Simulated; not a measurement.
# K4Br2O: the cost of one run

Program: an electronic-structure code. Level of theory: DFT, levels as named, plane waves, PAW. These are calculated values, not measurements.

## (1) Starting point

The structure is tetragonal, space group I4/mmm (No. 139). Conventional cell: a = 5.099 Å, b = 5.099 Å, c = 16.379 Å, α = 90.00°, β = 90.00°, γ = 90.00°. Around K (site symmetry mmm) lie 2 O at 2.55 Å and 4 Br at 3.50 Å. K (site symmetry 4mm) has 1 O at 2.54 Å and 5 Br at 3.25 to 3.61 Å and 4 K at 3.60 Å as nearest neighbours. O (site symmetry 4/mmm) has 6 K at 2.54 to 2.55 Å as nearest neighbours. Br (site symmetry 4mm) is surrounded by 9 K at 3.25 to 3.61 Å.

As a file:

```
CELL_PARAMETERS angstrom
0.00000 5.09896 0.00000
5.09896 0.00000 0.00000
2.54948 2.54948 -8.18956
ATOMIC_POSITIONS crystal
K 0.50000 0.00000 0.00000
K 0.00000 0.50000 0.00000
K 0.15530 0.15530 0.68940
K 0.84470 0.84470 0.31060
O 0.00000 0.00000 0.00000
Br 0.35390 0.35390 0.29220
Br 0.64610 0.64610 0.70780
```

## (2) Relaxation with PBE

input.yaml

```yaml
crystal:
  lattice:
    - [0.0, 5.098965, 1.6e-07]
    - [5.098965, 0.0, 1.6e-07]
    - [2.54948275, 2.54948275, -8.18956184]
  atoms:
    - { symbol: K, position: [0.5, 0.0, 0.0] }
    - { symbol: K, position: [0.0, 0.5, 0.0] }
    - { symbol: K, position: [0.1553, 0.1553, 0.6894] }
    - { symbol: K, position: [0.8447, 0.8447, 0.3106] }
    - { symbol: O, position: [0.0, 0.0, 0.0] }
    - { symbol: Br, position: [0.3539, 0.3539, 0.2922] }
    - { symbol: Br, position: [0.6461, 0.6461, 0.7078] }
  symmetry: { tolerance: 0.0003 }
hamiltonian:
  xc: pbe
  pseudopotentials: { kind: paw }
basis:
  ecutwfc: 420
magnetization:
  spin_polarized: false
scf:
  occupations: { method: fermi_dirac, width: 0.02 }
kpoints:
  mp_grid: { grid: [6, 6, 6], shift: [0, 0, 0] }
output:
  forces: true
  stress: true
  eigenvalues: true
relax:
  max_steps: 60
  cell: {}
```

Run with:

```sh
$ dft run input.yaml --threads 2 --pin off --max-ram 5632MiB --backend cpu --events-out ev --progress --plain --runs-dir out
```

Q: Estimate wall time and peak memory on 2 threads of Intel Xeon 6975P-C (Granite Rapids), shared host.

About 39 s, with a peak of 0.59 GiB.
